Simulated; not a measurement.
# TiAg: equation of state with PBEsol

The system is TiAg.

```
CELL_PARAMETERS angstrom
2.90381 0.00000 0.00000
0.00000 2.90381 0.00000
0.00000 0.00000 8.13270
ATOMIC_POSITIONS crystal
Ag 0.50000 0.00000 0.62675
Ag 0.00000 0.50000 0.37325
Ti 0.50000 0.00000 0.11651
Ti 0.00000 0.50000 0.88349
```

The cell comes from a database or a generator and needn't be the stable form of this composition.

* Program: an electronic-structure code
* Task: equation of state
* Functional: PBEsol
* Potentials or basis: all-electron LAPW, scalar-relativistic
* Basis error allowed: 0.001 eV/atom
* k mesh: 9 × 9 × 4
* Occupations: fermi-dirac, width 0.05 eV
* Spin: no spin polarisation

The equilibrium volume is 16.60 Å³/atom and the bulk modulus at fixed shape and positions is 124 GPa. The pressure derivative of the bulk modulus is 4.7.

Energy against volume, from the lowest point:
| volume (Å³/atom) | energy (meV/atom) |
| --- | --- |
| 16.115 | 5.27 |
| 16.458 | 0.00 |
| 16.801 | 0.49 |
| 17.144 | 6.11 |
| 17.487 | 16.29 |
| 17.830 | 30.50 |
| 18.173 | 48.33 |

All runs of the series together: 2.8 min on 2 threads of Arm Neoverse V1, on a shared host.

Caveat: the cell was scaled at fixed shape and fractional positions, which overstates the stiffness of a crystal with free parameters, most of all of layers and chains.
